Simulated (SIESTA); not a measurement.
# NbRh under changes of volume

One of the cells (15.690 Å³/atom); the others are scaled copies at fixed shape and fractional positions:

```
CELL_PARAMETERS angstrom
2.86082 0.00000 0.00000
0.00000 2.86082 0.00000
0.00000 0.00000 3.83423
ATOMIC_POSITIONS crystal
Rh 0.50000 0.50000 0.50000
Nb 0.00000 0.00000 0.00000
```

| Item | Value |
| --- | --- |
| Program | SIESTA 5.4.2 |
| Functional | PBEsol |
| Potentials or basis | PseudoDojo 0.4 standard (PBEsol files) |
| Basis | DZP (energy shift 0.003 Ry; two zetas on semicore shells) |
| Grid cutoff | 800 Ry |
| Energy shift | 0.003 Ry |
| k mesh | 9 × 9 × 7 |
| Occupations | fermi-dirac, width 0.05 eV |
| Spin | no spin polarisation |

| volume (Å³/atom) | energy over the lowest point (meV/atom) | pressure (GPa) |
| --- | --- | --- |
| 14.460 | 59.16 | 20.0 |
| 14.767 | 27.32 | 13.4 |
| 15.075 | 7.63 | 7.4 |
| 15.690 | 0.00 | -3.0 |
| 15.998 | ? | ? |
| 16.306 | 27.99 | -11.1 |

Task: What does the run at 15.998 Å³/atom give?

Result: Energy over the lowest point 10.10 meV/atom; pressure -7.3 GPa.

Worked out: A Birch-Murnaghan fit of order 3 (a polynomial in V^(-2/3)) to the other rows has its minimum at 15.50 Å³/atom with B0 = V·E''(V) = 248 GPa and B' = 4.3 at fixed shape and positions, which overstates the stiffness. It gives 10.00 meV/atom at 15.998 Å³/atom, against the run's 10.10, and -dE/dV = -7.4 GPa, against -7.3.

Energies are extrapolated to zero smearing.

Caveats: the basis of atomic orbitals isn't converged, which shifts pressures, moduli and gaps.

Run times: 6 timed runs behind this (PBEsol single point; inputs of 2 atoms) needed 68 to 81 s of wall time each (median 72 s), on one thread of Intel Xeon 6975P-C (Granite Rapids). Launch command of the longest: `siesta < NbRh.fdf > NbRh.out 2>&1`. The hosts were shared with other jobs, which can slow a run.
